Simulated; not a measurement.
BW:

```xyz
4
Lattice="1.5809 -4.2411 0.0000 1.5809 4.2411 0.0000 0.0000 0.0000 3.0951" Properties=species:S:1:pos:R:3 pbc="T T T"
W     1.5809    3.0145    0.7738
W     1.5809   -3.0145    2.3213
B     1.5809    0.5176    0.7738
B     1.5809   -0.5176    2.3213
```

The cell comes from a database or a generator and needn't be the stable form of this composition.

Base run:

* Program: an electronic-structure code
* Functional: RPBE
* Potentials or basis: built-in PAW
* Cutoff: 420 eV (not typed: the program's choice for these potentials)
* k mesh: 9 × 9 × 9
* Occupations: gaussian, width 0.02 eV
* Spin: no spin polarisation

Its results: band gap on the k mesh none (metal or under the smearing width); pressure 8.0 GPa; largest force 0.049 eV/Å.

Task: The run is repeated on the same cell with these changes: functional from RPBE to PBEsol. What comes out?

Result: Band gap on the k mesh none (metal or under the smearing width); pressure -3.9 GPa; largest force 0.038 eV/Å.

PBEsol binds more tightly than RPBE, so the same cell stands under less pressure.

Caveats: the PAW data sets come from PBE, with cores solved anew for the run's functional, which leaves a small shift of forces and pressure.

Wall-clock times with 4 atoms in the input: RPBE single point, 2.8 s; PBEsol single point, 2.9 s. They ran on 2 threads of Intel Xeon at 2.7 GHz. The times give a sense of scale, and aren't a controlled comparison. The hosts were shared, so the times are rough. The program was a development build.
